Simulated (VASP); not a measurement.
# CsCl (Pm-3m) in VASP: single point with HSE06

Aim: the single point of CsCl with HSE06.

All numbers are computed with VASP 6.6.1; they aren't measurements. Logs are shortened: lines on timing, memory, paths and dates and some standing lists are left out, and cuts for length are marked.

## Step 1: The cell of the first run

It takes space group Pm-3m (No. 221, cubic). Conventional cell: a = 4.069 Å, b = 4.069 Å, c = 4.069 Å, α = 90.00°, β = 90.00°, γ = 90.00°. Within 4.6 Å of Cs (site symmetry m-3m) lie 8 Cl at 3.52 Å and 6 Cs at 4.07 Å. Within 4.6 Å of Cl (site symmetry m-3m) lie 8 Cs at 3.52 Å and 6 Cl at 4.07 Å.

## Step 2: Single point, HSE06

Input file POSCAR:

```
CsCl
1.0
    4.0685902734      0.0000000000      0.0000000000
    0.0000000000      4.0685902734      0.0000000000
    0.0000000000      0.0000000000      4.0685902734
Cs Cl
1 1
Direct
    0.0000000000      0.0000000000      0.0000000000
    0.5000000000      0.5000000000      0.5000000000
```

Input file INCAR.step1:

```
PREC = Accurate
ENCUT = 520
EDIFF = 1E-5
ISMEAR = -1
SIGMA = 0.01
LREAL = F
LASPH = T
NELM = 60
ALGO = Normal
ISIF = 2
LWAVE = T
GGA = PE
NBANDS = 15
LUSENCCL = F
```

Input file INCAR.step2:

```
PREC = Accurate
ENCUT = 520
EDIFF = 1E-6
ISMEAR = -1
SIGMA = 0.01
LREAL = F
LASPH = T
NELM = 60
ALGO = Normal
ISIF = 2
LWAVE = F
LCHARG = T
GGA = PE
LHFCALC = T
HFSCREEN = 0.2079
PRECFOCK = Normal
LELF = T
LVHAR = T
ISTART = 1
NBANDS = 15
LUSENCCL = F
```

Input file KPOINTS:

```
regular mesh
0
Gamma
  5 5 5
```

Potentials or basis: VASP PAW PBE potentials, release 64 (Cs_sv, Cl).

The run is started by

```
> cat potpaw_PBE.64/Cs_sv/POTCAR potpaw_PBE.64/Cl/POTCAR > POTCAR
> cp INCAR.step1 INCAR
> mpirun -np 1 vasp_std > vasp.out
> cp INCAR.step2 INCAR
> mpirun -np 1 vasp_std > vasp.out
```

OUTCAR:

```text
PREC = Accurate
   ENCUT = 520
   EDIFF = 1E-6
   ISMEAR = -1
   LREAL = F
   LASPH = T
   NELM = 60
   ISIF = 2
   GGA = PE
   LHFCALC = T
   HFSCREEN = 0.2079
   PRECFOCK = Normal
   ISTART = 1

 ion  position               nearest neighbor table
   1  0.000  0.000  0.000-
   2  0.500  0.500  0.500-

  LATTYP: Found a simple cubic cell.
 ALAT       =     4.0685902734

  Lattice vectors:

 A1 = (   4.0685902734,   0.0000000000,   0.0000000000)
 A2 = (   0.0000000000,   4.0685902734,   0.0000000000)
 A3 = (   0.0000000000,   0.0000000000,   4.0685902734)

Analysis of symmetry for initial positions (statically):
=====================================================================
 Subroutine PRICEL returns:
 Original cell was already a primitive cell.

 Routine SETGRP: Setting up the symmetry group for a
 simple cubic supercell.

 Subroutine GETGRP returns: Found 48 space group operations
 (whereof 48 operations were pure point group operations)
 out of a pool of 48 trial point group operations.

The static configuration has the point symmetry O_h .

Analysis of symmetry for dynamics (positions and initial velocities):
=====================================================================
 Subroutine PRICEL returns:
 Original cell was already a primitive cell.

 Routine SETGRP: Setting up the symmetry group for a
 simple cubic supercell.

 Subroutine GETGRP returns: Found 48 space group operations
 (whereof 48 operations were pure point group operations)
 out of a pool of 48 trial point group operations.

The dynamic configuration has the point symmetry O_h .

 Subroutine INISYM returns: Found 48 space group operations
 (whereof 48 operations are pure point group operations),
 and found     1 'primitive' translations

----------------------------------------------------------------------------------------

                                     Primitive cell

  volume of cell :      67.3491

  direct lattice vectors                    reciprocal lattice vectors
     4.068590273  0.000000000  0.000000000     0.245785378  0.000000000  0.000000000
     0.000000000  4.068590273  0.000000000     0.000000000  0.245785378  0.000000000
     0.000000000  0.000000000  4.068590273     0.000000000  0.000000000  0.245785378

  length of vectors
     4.068590273  4.068590273  4.068590273     0.245785378  0.245785378  0.245785378

  position of ions in fractional coordinates (direct lattice)
     0.000000000  0.000000000  0.000000000
     0.500000000  0.500000000  0.500000000

  ion indices of the primitive-cell ions
   primitive index   ion index
                 1           1
                 2           2

----------------------------------------------------------------------------------------

 KPOINTS: regular mesh

Automatic generation of k-mesh.
 Grid dimensions read from file:
 generate k-points for:    5    5    5

 Generating k-lattice:

  Cartesian coordinates                     Fractional coordinates (reciprocal lattice)
     0.049157076  0.000000000  0.000000000     0.200000000  0.000000000  0.000000000
     0.000000000  0.049157076  0.000000000     0.000000000  0.200000000  0.000000000
     0.000000000  0.000000000  0.049157076     0.000000000  0.000000000  0.200000000

  Length of vectors
     0.049157076  0.049157076  0.049157076

  Shift w.r.t. Gamma in fractional coordinates (k-lattice)
     0.000000000  0.000000000  0.000000000

 Subroutine IBZKPT returns following result:
 ===========================================

 Found     10 irreducible k-points:

 Following reciprocal coordinates:
            Coordinates               Weight
  0.000000  0.000000  0.000000      1.000000
  0.200000  0.000000  0.000000      6.000000
  0.400000  0.000000  0.000000      6.000000
  0.200000  0.200000  0.000000     12.000000
  0.400000  0.200000  0.000000     24.000000
  0.400000  0.400000  0.000000     12.000000
  0.200000  0.200000  0.200000      8.000000
  0.400000  0.200000  0.200000     24.000000
  0.400000  0.400000  0.200000     24.000000
  0.400000  0.400000  0.400000      8.000000
   k-points           NKPTS =     10   k-points in BZ     NKDIM =    125   number of bands    NBANDS=     15
   number of dos      NEDOS =    301   number of ions     NIONS =      2
   total plane-waves  NPLWV =  27000
   dimension x,y,z NGX =    30 NGY =   30 NGZ =   30
   dimension x,y,z NGXF=    60 NGYF=   60 NGZF=   60
   ions per type =               1   1
   NGX,Y,Z   is equivalent  to a cutoff of  12.26, 12.26, 12.26 a.u.
   NGXF,Y,Z  is equivalent  to a cutoff of  24.52, 24.52, 24.52 a.u.
 SYSTEM =  unknown system
   PREC   = accura    normal or accurate (medium, high low for compatibility)
   ISTART =      1    job   : 0-new  1-cont  2-samecut
   ICHARG =      0    charge: 1-file 2-atom 10-const
   ISPIN  =      1    spin polarized calculation?
   LNONCOLLINEAR =      F non collinear calculations
   LSORBIT =      F    spin-orbit coupling
   LASPH  =      T    aspherical Exc in radial PAW
   ENCUT  =  520.0 eV  38.22 Ry    6.18 a.u.   7.56  7.56  7.56*2*pi/ulx,y,z
   NELM   =     60;   NELMIN=  2; NELMDL=  0     # of ELM steps
   EDIFF  = 0.1E-05   stopping-criterion for ELM
   LREAL  =      F    real-space projection
   EDIFFG = 0.1E-04   stopping-criterion for IOM
   NSW    =      0    number of steps for IOM
   IBRION =     -1    ionic relax: 0-MD 1-quasi-New 2-CG
   NFREE  =      0    steps in history (QN), initial steepest desc. (CG)
   ISIF   =      2    stress and relaxation
   ISYM   =      3    0-nonsym 1-usesym 2-fastsym
   POTIM  = 0.5000    time-step for ionic-motion
   TEBEG  =    0.0;   TEEND  =   0.0 temperature during run
   PSTRESS=    0.0 pullay stress
   NELECT =      16.0000    total number of electrons
   NUPDOWN=      -1.0000    fix difference up-down
   EMIN   =  10.00;   EMAX   =-10.00  energy-range for DOS
   EFERMI =   0.00;   METHOD = LEGACY
   ISMEAR =    -1;   SIGMA  =   0.01  broadening in eV -4-tet -1-fermi 0-gaus
   EFERMI_NEDOS =   21; number of points for ismear=-14 and -15
   IALGO  =     38    algorithm
   IMIX   =      1    mixing-type and parameters
     AMIX     =   0.40;   BMIX     =  1.00
     AMIX_MAG =   1.60;   BMIX_MAG =  1.00
  volume/ion in A,a.u.               =      33.67       227.25
  Fermi-wavevector in a.u.,A,eV,Ry     =   1.013921  1.916033 13.987282  1.028036
  Thomas-Fermi vector in A             =   2.147118
   LORBIT       =      0    0 simple, 1 ext, 2 COOP (PROOUT), +10 PAW based schemes
   GGA     = PE    functional components
   LHFCALC =     T    Hartree Fock is set to
   PRECFOCK=normal    Normal, Fast or Accurate (Low or Medium for compatibility)
   ENCUT4O =  -1.0   cutoff for four orbital integrals eV
   NKREDX  =     1    reduce k-point grid by
   NKREDY  =     1    reduce k-point grid by
   NKREDZ  =     1    reduce k-point grid by
   AEXX    =    0.2500 exact exchange contribution
   HFSCREEN=    0.2079 screening length (either q_TF or 0.3 A-1)
   HFSCREENC=   0.2079 screening length for correlation (either q_TF or 0.3 A-1)
   ENCUTFOCK=  -1.0 apply spherical cutoff to Coloumb kernel
   IVDW    =     0    specifies the selected vdW correction
   LEPSILON=     F    determine dielectric tensor
   LRPA    =     F    only Hartree local field effects (RPA)
 non-spin polarized calculation
  energy-cutoff  :      520.00
  volume of cell :       67.35
 maximum number of plane-waves:      1839
 NGX is ok and might be reduce to    30
  NGX = 24; NGY = 24; NGZ = 24

 number of electron      16.0000008 magnetization

 Free energy of the ion-electron system (eV)
  ---------------------------------------------------
  ext. energy  EPLUGINS =         0.00000000
  ---------------------------------------------------
  free energy    TOTEN  =        -7.60312622 eV

  energy without entropy =       -7.60312622  energy(sigma->0) =       -7.60312622

 E-fermi :  -0.7692     XC(G=0):  -7.0372

 val. band max:       -1.0534542078   @ k =   0.0000   0.0000   0.0000
 cond. band min:       5.5807365752   @ k =   0.0000   0.0000   0.0000
 fundamental gap:      6.6341907831
 Fermi energy:        -0.7691888259

 k-point     1 :       0.0000    0.0000    0.0000
  band No.  band energies     occupation
      1     -21.6057      2.00000
      2     -14.4514      2.00000
      3      -7.0394      2.00000
      4      -7.0394      2.00000
      5      -7.0394      2.00000
      6      -1.0535      2.00000
      7      -1.0535      2.00000
      8      -1.0535      2.00000
      9       5.5807      0.00000
     10       5.5807      0.00000
     11       5.7250      0.00000
     12      10.6885      0.00000
     13      10.6885      0.00000
     14      10.6885      0.00000
     15      13.8821      0.00000

 k-point     2 :       0.2000    0.0000    0.0000
  band No.  band energies     occupation
      1     -21.5684      2.00000
      2     -14.4717      2.00000
      3      -7.2611      2.00000
      4      -6.9772      2.00000
      5      -6.9772      2.00000
      6      -1.5686      2.00000
      7      -1.1513      2.00000
      8      -1.1513      2.00000
      9       5.8718      0.00000
     10       6.4800      0.00000
     11       6.7608      0.00000
     12      10.3881      0.00000
     13      10.3881      0.00000
     14      10.9436      0.00000
     15      11.8827      0.00000
[... 113 lines left out ...]
      3      -7.7822      2.00000
      4      -7.7387      2.00000
      5      -7.1158      2.00000
      6      -1.8707      2.00000
      7      -1.7431      2.00000
      8      -1.4790      2.00000
      9       7.3364      0.00000
     10       7.5677      0.00000
     11       8.6265      0.00000
     12       8.8176      0.00000
     13      10.8521      0.00000
     14      11.2341      0.00000
     15      13.6705      0.00000

 k-point    10 :       0.4000    0.4000    0.4000
  band No.  band energies     occupation
      1     -21.3464      2.00000
      2     -14.2887      2.00000
      3      -7.6506      2.00000
      4      -7.6048      2.00000
      5      -7.6048      2.00000
      6      -2.1685      2.00000
      7      -2.1685      2.00000
      8      -1.9600      2.00000
      9       8.2375      0.00000
     10       8.9542      0.00000
     11       8.9542      0.00000
     12      10.4561      0.00000
     13      10.4561      0.00000
     14      10.6400      0.00000
     15      14.0389      0.00000

------------------------ aborting loop because EDIFF is reached ----------------------------------------

  FORCE on cell =-STRESS in cart. coord.  units (eV):
  Direction    XX          YY          ZZ          XY          YZ          ZX
  --------------------------------------------------------------------------------------
  -------------------------------------------------------------------------------------
  Total        0.6191489      0.6191489      0.6191489     -0.0000000      0.0000000     -0.0000000
  in kB       14.7290180     14.7290180     14.7290180     -0.0000000      0.0000000     -0.0000000
  external PRESSURE =      14.7290180 kB  Pullay stress =       0.0000000 kB

 VOLUME and BASIS-vectors are now :
 -----------------------------------------------------------------------------
  energy-cutoff  :      520.00
  volume of cell :       67.35
      direct lattice vectors                 reciprocal lattice vectors
     4.068590273  0.000000000  0.000000000     0.245785378  0.000000000  0.000000000
     0.000000000  4.068590273  0.000000000     0.000000000  0.245785378  0.000000000
     0.000000000  0.000000000  4.068590273     0.000000000  0.000000000  0.245785378

 POSITION                                       TOTAL-FORCE (eV/Angst)
 -----------------------------------------------------------------------------------
      0.00000      0.00000      0.00000         0.000000      0.000000      0.000000
      2.03430      2.03430      2.03430         0.000000      0.000000      0.000000
 -----------------------------------------------------------------------------------
    total drift:                               -0.000000     -0.000005      0.000001

  FREE ENERGIE OF THE ION-ELECTRON SYSTEM (eV)
  ---------------------------------------------------
  free  energy   TOTEN  =        -7.6031262214 eV

  energy  without entropy=       -7.6031262214  energy(sigma->0) =       -7.60312622
```

It took 6.4 min on 1 × NVIDIA H100 80GB with 1 thread of AMD EPYC 7R13 (Zen 3), shared host; peak memory 1.2 GiB.

Results:

```yaml
Free_energy: -7.6031 eV
Pressure: 1.5 GPa
Band_gap_on_the_k_mesh: 6.63 eV
```

Levels at points of the mesh, in eV from the valence-band top:
```
           k point  band 6  band 7  band 8  band 9  band 10  band 11
(0.00, 0.00, 0.00)    0.00    0.00    0.00    6.63     6.63     6.78
```

Caveat: the PAW data sets were made with another functional, which shifts forces and pressure a little; spin-orbit coupling is left out, which moves the levels of the heavy elements; an odd mesh through Γ misses points on the zone boundary, where band edges can lie.
